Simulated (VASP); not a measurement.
Crystal: CeBPt3.

```
Pt Ce B
1.0
     4.00433    0.00000    0.00000
     0.00000    4.00433    0.00000
     0.00000    0.00000    5.07547
Pt Ce B
3 1 1
Direct
  0.50000 0.00000 0.52090
  0.00000 0.50000 0.52090
  0.50000 0.50000 0.12010
  0.00000 0.00000 0.00000
  0.50000 0.50000 0.68000
```

- Program: VASP 6.6.1
- Task: relaxation of cell and atoms
- Functional: PBE
- Dispersion: D4
- Potentials or basis: VASP PAW PBE potentials, release 64 (Pt, Ce, B)
- Cutoff: 600 eV
- k mesh: 7 × 7 × 5
- Occupations: fermi-dirac, width 0.05 eV
- Spin: collinear spin, ferromagnetic start
- Starting moments: [0.0, 0.0, 0.0, 1.0, 0.0] μB

At the start: pressure -1.8 GPa; volume 16.28 Å³/atom.

Q: How do energy, volume and symmetry change on relaxing?

A: Over 21 steps the energy falls by 32.7 meV/atom and the volume is 16.00 Å³/atom (-1.7 %); space group P4mm (No. 99, to 0.05 Å); moment 0.66 μB per cell.

The path:
| step | energy change (eV) | largest force (eV/Å) | pressure (GPa) | volume (Å³) |
| --- | --- | --- | --- | --- |
| 1 | 0.0000 | 1.6316 | -1.78 | 81.38 |
| 2 | -0.1117 | 0.5637 | 2.53 | 79.27 |
| 3 | -0.1125 | 0.4318 | 2.93 | 79.08 |
| 4 | -0.1195 | 0.4584 | -3.21 | 81.53 |
| 5 | -0.1367 | 0.3471 | -0.52 | 80.41 |
| 6 | -0.1487 | 0.2565 | -0.51 | 80.31 |
| 7 | -0.1514 | 0.2775 | -0.46 | 80.23 |
| 8 | -0.1563 | 0.2070 | 1.01 | 79.63 |
| 9 | -0.1564 | 0.1972 | 1.13 | 79.56 |
| 10 | -0.1598 | 0.1414 | 0.78 | 79.71 |
| 11 | -0.1627 | 0.1398 | -0.02 | 80.04 |
| 12 | -0.1632 | 0.0765 | -0.11 | 80.06 |
| 13 | -0.1634 | 0.0259 | -0.17 | 80.07 |
| 14 | -0.1632 | 0.0744 | -0.29 | 80.11 |
| 15 | -0.1634 | 0.0284 | -0.21 | 80.08 |
| 16 | -0.1635 | 0.0326 | 0.11 | 79.95 |
| 17 | -0.1635 | 0.0318 | 0.06 | 79.97 |
| 18 | -0.1635 | 0.0316 | 0.03 | 79.98 |
| 19 | -0.1636 | 0.0187 | 0.01 | 79.98 |
| 20 | -0.1636 | 0.0103 | 0.01 | 79.98 |
| 21 | -0.1636 | 0.0085 | 0.03 | 79.98 |

Final structure:
```cif
data_structure
_symmetry_space_group_name_H-M 'P 1'
_symmetry_Int_Tables_number 1
_cell_length_a 3.9438
_cell_length_b 3.9438
_cell_length_c 5.1427
_cell_angle_alpha 90.000
_cell_angle_beta 90.000
_cell_angle_gamma 90.000
_cell_volume 79.98
loop_
_atom_site_label
_atom_site_type_symbol
_atom_site_fract_x
_atom_site_fract_y
_atom_site_fract_z
_atom_site_occupancy
Pt1 Pt 0.50000 0.00000 0.51359 1
Pt2 Pt 0.00000 0.50000 0.51359 1
Pt3 Pt 0.50000 0.50000 0.12156 1
Ce1 Ce 0.00000 0.00000 0.98144 1
B1 B 0.50000 0.50000 0.71172 1
```

Caveat: the magnetic or orbital state may not be the lowest; without U or exact exchange the f levels are misplaced, which can close gaps and shift moments and volumes; pairwise dispersion overbinds metals, which lowers pressure and volume.

Cost: the PBE+D4 cell relaxation behind this (5 atoms in its input) took 17 min of wall time on one MPI rank of Intel Xeon 6975P-C (Granite Rapids). Command: `mpirun -np 1 vasp_std > vasp.out`. The host was shared with other jobs, which can slow a run.
